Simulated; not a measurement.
Sn2Ir:

```
CELL_PARAMETERS angstrom
0.00000 3.16900 3.16900
3.16900 0.00000 3.16900
3.16900 3.16900 0.00000
ATOMIC_POSITIONS crystal
Ir 0.00000 0.00000 0.00000
Sn 0.75000 0.75000 0.75000
Sn 0.25000 0.25000 0.25000
```

Base run:

| Item | Value |
| --- | --- |
| Program | unnamed code |
| Functional | PBEsol |
| Potentials or basis | built-in PAW |
| Cutoff | 420 eV |
| Density cutoff | 1680 eV |
| k mesh | 5 × 5 × 5 |
| Occupations | fermi-dirac, width 0.05 eV |
| Spin | spin-orbit coupling, no magnetisation |

Its results: band gap on the k mesh none (metal or under the smearing width); pressure 0.8 GPa.

Task: The run is repeated on the same cell with these changes: k mesh from 5 × 5 × 5 to 7 × 7 × 7. What comes out?

Result: Band gap on the k mesh none (metal or under the smearing width); pressure 0.1 GPa.

Caveats: the PAW data sets come from PBE, with cores solved anew for the run's functional, which leaves a small shift of forces and pressure.

Not every run made on this cell is shown here.

Run times: of two timed runs behind this (PBEsol band structure with spin-orbit coupling; inputs of 3 atoms), the shorter took 51 s of wall time and the longer 66 s, on 1 to 2 threads of Arm Neoverse V1 or Intel Xeon at 2.3 GHz. The hosts were shared, so the times are rough. The program was a development build.
